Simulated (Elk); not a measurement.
**AlFe under changes of volume**

One of the cells (12.568 Å³/atom); the others are scaled copies at fixed shape and fractional positions:

```xyz
2
Lattice="2.9293 0.0000 0.0000 0.0000 2.9293 0.0000 0.0000 0.0000 2.9293" Properties=species:S:1:pos:R:3 pbc="T T T"
Fe    1.4646    1.4646    1.4646
Al    0.0000    0.0000    0.0000
```

```yaml
Program: Elk 11.2.3 (patched build)
Functional: PBE
Potentials_or_basis: APW+lo converged
rgkmax: 10
k_mesh: 9 × 9 × 9
Occupations: fermi-dirac, width 0.05 eV
Spin: collinear spin, ferromagnetic start
Seed_fields_in_the_spheres: "[3.0, 0.0] a.u."
```

```tsv
volume (Å³/atom)	energy over the lowest point (meV/atom)	moment (μB per cell)
11.582	?	?
11.828	0.00	0.63
12.075	2.11	0.64
12.568	21.15	0.67
12.814	37.11	0.69
13.060	56.72	0.71
```

Q: What does the run at 11.582 Å³/atom give?

A: Energy over the lowest point 3.62 meV/atom; moment 0.61 μB per cell.

Worked out: A Birch-Murnaghan fit of order 3 (a polynomial in V^(-2/3)) to the other rows has its minimum at 11.86 Å³/atom with B0 = V·E''(V) = 176 GPa and B' = 4.2. It gives 3.61 meV/atom at 11.582 Å³/atom, against the run's 3.62. A straight line through the other rows of the moment, of slope 0.0651 μB per Å³/atom, extrapolates to 0.61 μB, against the run's 0.61.

Energies are extrapolated to zero smearing.

Caveats: no other magnetic states were tried; some core charge leaks from the spheres.

Timing: 6 timed runs behind this (PBE equation of state; inputs of 2 atoms) took 66 s to 1.7 min of wall time each (median 69 s), on 4 threads of Intel Xeon Platinum 8488C (Sapphire Rapids). Launch command: `OMP_NUM_THREADS=4 elk`. The hosts were shared, so the times are rough.
